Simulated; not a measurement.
# TaSeS (P3m1): reference runs

Reference runs on TaSeS: the cell as given and a disturbed copy.

All numbers are computed with an electronic-structure code; they aren't measurements. Logs are shortened: lines on timing, memory, paths and dates and some standing lists are left out, and cuts for length are marked.

## 1. The crystal as given

Symmetry: P3m1, No. 156, trigonal system. Conventional cell: a = 3.433 Å, b = 3.433 Å, c = 6.400 Å, α = 90.00°, β = 90.00°, γ = 120.00°. Ta (site symmetry 3m) is surrounded by 3 S at 2.49 Å and 3 Se at 2.62 Å. Se (site symmetry 3m) is surrounded by 3 Ta at 2.62 Å. S (site symmetry 3m) is surrounded by 3 Ta at 2.49 Å.

The cell comes from a database or a generator and needn't be the stable form of this composition.

## 2. Single point, PBEsol

File input.yaml:

```yaml
crystal:
  lattice:
    - [3.4333277683, 0.0, 0.0]
    - [-1.7166638842, 2.9733490669, 0.0]
    - [0.0, 0.0, 6.39995]
  atoms:
    - { symbol: Ta, position: [0.0, 0.0, 0.010597] }
    - { symbol: Se, position: [0.6666666667, 0.3333333333, 0.743908] }
    - { symbol: S, position: [0.3333333333, 0.6666666667, 0.245495] }
hamiltonian:
  xc: pbesol
  pseudopotentials: { kind: paw }
kpoints:
  mp_grid: { grid: [9, 9, 4] }
scf:
  occupations: { method: fermi_dirac, width: 0.05 }
output:
  forces: true
  stress: true
  eigenvalues: true
  write_density: true
  write_potential: true
  elf: true
  volumetric_format: npy
```

Potentials or basis: built-in PAW.

Command:

```console
$ dft run input.yaml --threads 2 --pin off --max-ram 5632MiB --backend cpu --events-out ev --progress --plain --runs-dir out
```

What it wrote:

```text
Warning: RAYON_NUM_THREADS=2 ignored (pool sized by the plan → 2); use --threads N
Engine: dft, x86_64-unknown-linux-gnu
Pseudopotentials: kind: paw
Pseudopotential: Ta, paw, valence charge 13, recommended cutoff 420 eV (normal), Ta.paw
Pseudopotential: Se, paw, valence charge 16, recommended cutoff 420 eV (normal), Se.paw
Pseudopotential: S, paw, valence charge 6, recommended cutoff 420 eV (normal), S.paw
Functional definition: PBEsol
  exchange = pbesol_x
  correlation = pbesol_c
Crystal: 3 atoms, lattice volume = 65.334 Å³
Basis set: ecut = 420 eV, 1305 PW (Γ), exchange–correlation on 48×48×90 points (8 copies of the dense FFT grid, shifted against one another)
Bands: 22, of which v1, the nominal top of the filled ones, is band 18 counted from 1 (17 counted from 0)
Symmetry: 6 space group operations
Space group: P3m1 (ITA 156), of the structure as read, at distance tolerance 4.0e-5 Å
k-points: 43 of 324 (time reversal used)
Non-local potential: Ta, projectors of the file, l = 0: 3, l = 1: 2, l = 2: 2, l = 3: 1
Non-local potential: Se, projectors of the file, l = 0: 2, l = 1: 2, l = 2: 3, l = 3: 1
Non-local potential: S, projectors of the file, l = 0: 2, l = 1: 2, l = 2: 2
PAW form: soft (Blöchl's): semilocal exchange-correlation on the pseudo side does not see the compensation charge
PAW frozen core: Ta, regenerated for the run's functional, and the local potential with it (the file was generated under x = pbe(κ = 0.804, μ = 0.2195149727645171), c = pbe(β = 0.06672455060314922))
PAW frozen core: Se, regenerated for the run's functional, and the local potential with it (the file was generated under x = pbe(κ = 0.804, μ = 0.2195149727645171), c = pbe(β = 0.06672455060314922))
PAW frozen core: S, regenerated for the run's functional, and the local potential with it (the file was generated under x = pbe(κ = 0.804, μ = 0.2195149727645171), c = pbe(β = 0.06672455060314922))
PAW one-centre angular grid: Ta, 590 points (default); XC on 64 Gauss nodes
PAW one-centre angular grid: Se, 590 points (default); XC on 64 Gauss nodes
PAW one-centre angular grid: S, 110 points (default); XC on 64 Gauss nodes
Initial density: superposition of atomic densities (neutral atoms: chi_scale 0, normalization atom), corrected by the library's trained network
Initial wavefunctions: pseudopotential atomic-orbital guess
Functional: x = pbesol(κ = 0.804, μ = 0.12345679012345678), c = pbesol(β = 0.046)
SCF iter   1: F=—  HF=-16118.419352 eV  |F-HF|=—  |Δ(HF+E_count)|=         —  Δρ=4.15e-3  dr2=1.99e-2  ethr=1.77e-3  ⟨swp⟩=5.9  Hψ=4515  notcnv=0
preconditioner: auto → LDOS  [metal: Δε(μ)=0.029 eV  Ē_g=8.342 eV  σ=0.050 eV  W_gap=0.14  n_scr=22 (ndim 8)  ℏωp=18.9 eV  f_vac=0.045  D(μ)=2.03/eV (n_scr^D=22)  β→1.0]
SCF iter   2: F=—  HF=-16118.416662 eV  |F-HF|=—  |Δ(HF+E_count)|=   2.69e-3  Δρ=1.58e-3  dr2=1.30e-3  ethr=5.68e-5  ⟨swp⟩=2.5  Hψ=2007  notcnv=0
SCF iter   3: F=—  HF=-16118.416192 eV  |F-HF|=—  |Δ(HF+E_count)|=   4.69e-4  Δρ=5.78e-4  dr2=3.84e-4  ethr=3.71e-6  ⟨swp⟩=2.0  Hψ=1659  notcnv=0
SCF iter   4: F=—  HF=-16118.416053 eV  |F-HF|=—  |Δ(HF+E_count)|=   1.40e-4  Δρ=2.42e-4  dr2=7.27e-5  ethr=1.10e-6  ⟨swp⟩=2.0  Hψ=1641  notcnv=0
SCF iter   5: F=—  HF=-16118.416036 eV  |F-HF|=—  |Δ(HF+E_count)|=   1.65e-5  Δρ=5.17e-5  dr2=2.96e-6  ethr=2.08e-7  ⟨swp⟩=2.0  Hψ=1245  notcnv=0
SCF iter   6: F=—  HF=-16118.416036 eV  |F-HF|=—  |Δ(HF+E_count)|=   5.85e-7  Δρ=1.11e-5  dr2=1.09e-7  ethr=8.45e-9  ⟨swp⟩=2.3  Hψ=1451  notcnv=0
SCF iter   7: F=-16118.416036 eV  HF=-16118.416036 eV  |F-HF|=1.28e-9  |Δ(HF+E_count)|=   8.87e-9  Δρ=2.75e-6  dr2=5.11e-9  ethr=2.86e-10  ⟨swp⟩=9.0  Hψ=5727  notcnv=0
SCF 1 converged in 7 iterations: F = -16118.416036 eV  dr2 = 5.11e-9
SCF converged after 7 iterations
Free energy (F): -16118.416036 eV
Harris-Foulkes:  -16118.416036 eV  (|F-HF|=1.28e-9)
Internal energy: -16118.400656 eV  (E = F + TS)
E sigma→0 (E₀):  -16118.408346 eV
Entropy (-TS):   -0.015379 eV (-5.126 meV/atom)
Fermi energy:    10.159698 eV
--- Per-component energies (eV) ---
  E_band       = -568.641311
  E_kinetic    = 589.447439
  E_local      = -4016.788028  (includes V_loc(G=0)·N_el)
  E_nonlocal   = -547.417416
  E_hartree    = 1848.494998
  E_xc         = -415.995848
  E_vxc        = -388.679436  (∫ρ·V_xc dr)
  E_paw        = -10724.282787  (= ΣΔE_a)
  E_vpaw       = 97.807983  (= ΣTr[D̂ρ^β])
  E_aug_tail   = -0.000439  (compensation charges beyond the density's cutoff)
  E_ewald      = -2853.142623
  E_core_change = 1.284046  (= ΣΔE_core)
  E_smearing   = -0.015379  (= −TS)
  E_closure    = 0.000000  (closes the sum)
  Σ components = -16118.416036   (vs F -16118.416036, Δ=0.00e0)
--- Forces (eV/Å), atoms counted from 1 ---
  atom   1  Ta     0.00000000     0.00000000    -0.01816023
  atom   2  Se    -0.00000000     0.00000000     0.42531724
  atom   3  S     -0.00000000     0.00000000    -0.40714516
  max |Σ_I F_I| component: 1.18e-5 eV/Å
--- Stress (GPa, compression-positive) ---
       -4.486955       0.000000       0.000000
        0.000000      -4.486955       0.000000
        0.000000       0.000000      -4.164094
  P = ⅓ Tr σ = -4.3793 GPa (-43.793 kbar)
--- Band table (eV; the first three rows and the last of 43) ---
  k-point 0: bands = ["-58.5959", "-37.5983", "-37.5983", "-37.5882", "-37.5882", "-37.5822", "-25.0317", "-25.0317", "-25.0301", "-4.4879", "-2.9840", "3.6522", "6.6972", "6.6972", "8.6788", "9.9700", "9.9700", "10.1811", "10.3672", "10.3672", "13.9786", "13.9786"]
  k-point 1: bands = ["-58.5958", "-37.5983", "-37.5983", "-37.5882", "-37.5882", "-37.5822", "-25.0316", "-25.0316", "-25.0301", "-4.4020", "-3.1353", "4.0438", "6.7067", "6.7067", "7.6845", "9.9201", "9.9201", "10.3594", "10.3594", "10.7048", "14.1051", "14.1051"]
  k-point 2: bands = ["-58.5958", "-37.5983", "-37.5983", "-37.5882", "-37.5882", "-37.5822", "-25.0316", "-25.0316", "-25.0301", "-4.2938", "-3.3058", "4.5920", "6.7163", "6.7163", "6.7871", "9.8715", "9.8715", "10.3518", "10.3518", "10.9649", "14.2353", "14.2353"]
  k-point 42: bands = ["-58.5859", "-37.5973", "-37.5970", "-37.5887", "-37.5883", "-37.5808", "-25.1857", "-25.1822", "-24.9808", "-2.5641", "-2.5357", "5.0351", "5.0416", "5.2054", "6.5877", "6.8206", "6.8729", "11.3894", "11.4190", "11.5604", "14.7022", "14.9751"]
```

It took 3.2 s on 2 threads of Intel Xeon Platinum 8375C at 2.90GHz (Ice Lake), shared host; peak memory 0.47 GiB.

What came out:

| Quantity | Value |
| --- | --- |
| Free energy | -16118.4160 eV |
| Pressure | -4.4 GPa |
| Largest force | 0.425 eV/Å |
| Band gap on the k mesh | none (metal or under the smearing width) |

Forces in eV/Å, atoms in the order of the input:
```
Ta   0.000  0.000 -0.018
Se   0.000  0.000  0.425
S    0.000  0.000 -0.407
```

Caveat: this functional lacks dispersion, which binds the layers, so the pressure and a relaxed spacing across them are unreliable; the PAW data sets come from PBE, with cores solved anew for the run's functional, which leaves a small shift of forces and pressure.

## 3. Single point, PBEsol (atoms moved at random, drawn with an rms of 0.05 Å)

File input.yaml:

```yaml
crystal:
  lattice:
    - [3.4333277683, 0.0, 0.0]
    - [-1.7166638842, 2.9733490669, 0.0]
    - [0.0, 0.0, 6.39995]
  atoms:
    - { symbol: Ta, position: [0.023178, 0.015818, 0.010896] }
    - { symbol: Se, position: [0.660138, 0.334101, 0.746625] }
    - { symbol: S, position: [0.337111, 0.675477, 0.248532] }
hamiltonian:
  xc: pbesol
  pseudopotentials: { kind: paw }
kpoints:
  mp_grid: { grid: [9, 9, 4] }
scf:
  occupations: { method: fermi_dirac, width: 0.05 }
output:
  forces: true
  stress: true
  eigenvalues: true
```

Potentials or basis: built-in PAW.

Command:

```console
$ dft run input.yaml --threads 2 --pin off --max-ram 5632MiB --backend cpu --events-out ev --progress --plain --runs-dir out
```

What it wrote:

```text
Warning: RAYON_NUM_THREADS=2 ignored (pool sized by the plan → 2); use --threads N
[... 8 set-up lines as earlier in the session ...]
Crystal: 3 atoms, lattice volume = 65.334 Å³
Basis set: ecut = 420 eV, 1305 PW (Γ), exchange–correlation on 48×48×90 points (8 copies of the dense FFT grid, shifted against one another)
[... 45 lines left out ...]
  E_ewald      = -2846.299046
  E_core_change = 1.284046  (= ΣΔE_core)
  E_smearing   = -0.015592  (= −TS)
  E_closure    = 0.000000  (closes the sum)
  Σ components = -16118.394867   (vs F -16118.394867, Δ=0.00e0)
--- Forces (eV/Å), atoms counted from 1 ---
  atom   1  Ta    -0.43641043    -0.21339040     0.36787189
  atom   2  Se     0.29087179     0.18868573     0.20768909
  atom   3  S      0.14554095     0.02470535    -0.57554898
  max |Σ_I F_I| component: 1.20e-5 eV/Å
--- Stress (GPa, compression-positive) ---
       -4.173572       0.257440      -0.656362
        0.257440      -4.691782      -0.676472
       -0.656362      -0.676472      -3.905512
  P = ⅓ Tr σ = -4.2570 GPa (-42.570 kbar)
--- Band table (eV; the first three rows and the last of 163) ---
  k-point 0: bands = ["-58.5812", "-37.6296", "-37.6241", "-37.6115", "-37.6100", "-37.6037", "-25.0219", "-25.0190", "-25.0151", "-4.4944", "-2.9775", "3.6527", "6.7276", "6.7508", "8.7051", "9.7478", "9.7890", "10.2003", "10.4800", "10.5771", "13.9183", "13.9530"]
  k-point 1: bands = ["-58.5812", "-37.6296", "-37.6241", "-37.6115", "-37.6100", "-37.6037", "-25.0219", "-25.0190", "-25.0151", "-4.4092", "-3.1282", "4.0453", "6.7356", "6.7507", "7.7084", "9.7452", "9.7510", "10.4496", "10.5545", "10.7177", "14.0445", "14.0652"]
  k-point 2: bands = ["-58.5812", "-37.6296", "-37.6240", "-37.6115", "-37.6100", "-37.6037", "-25.0219", "-25.0190", "-25.0151", "-4.3026", "-3.2973", "4.5967", "6.6210", "6.7505", "6.9412", "9.7086", "9.7116", "10.4424", "10.5341", "10.9726", "14.1724", "14.1901"]
  k-point 162: bands = ["-58.5731", "-37.6285", "-37.6242", "-37.6120", "-37.6093", "-37.6024", "-25.2072", "-25.0799", "-24.9769", "-3.0361", "-2.5882", "4.2435", "5.1297", "6.2746", "6.5305", "7.6157", "7.8235", "9.8548", "12.0901", "12.8365", "13.6236", "14.5332"]
```

It took 8.1 s on 2 threads of Intel Xeon Platinum 8375C at 2.90GHz (Ice Lake), shared host; peak memory 0.58 GiB.

Results:

```yaml
Free_energy: -16118.3949 eV
Pressure: -4.3 GPa
Largest_force: 0.609 eV/Å
Band_gap_on_the_k_mesh: none (metal or under the smearing width)
```

Forces in eV/Å, atoms in the order of the input:
```
Ta  -0.436 -0.213  0.368
Se   0.291  0.189  0.208
S    0.146  0.025 -0.576
```

Caveat: the PAW data sets come from PBE, with cores solved anew for the run's functional, which leaves a small shift of forces and pressure. The run has no spin-orbit coupling, so splittings on Ta are missing.
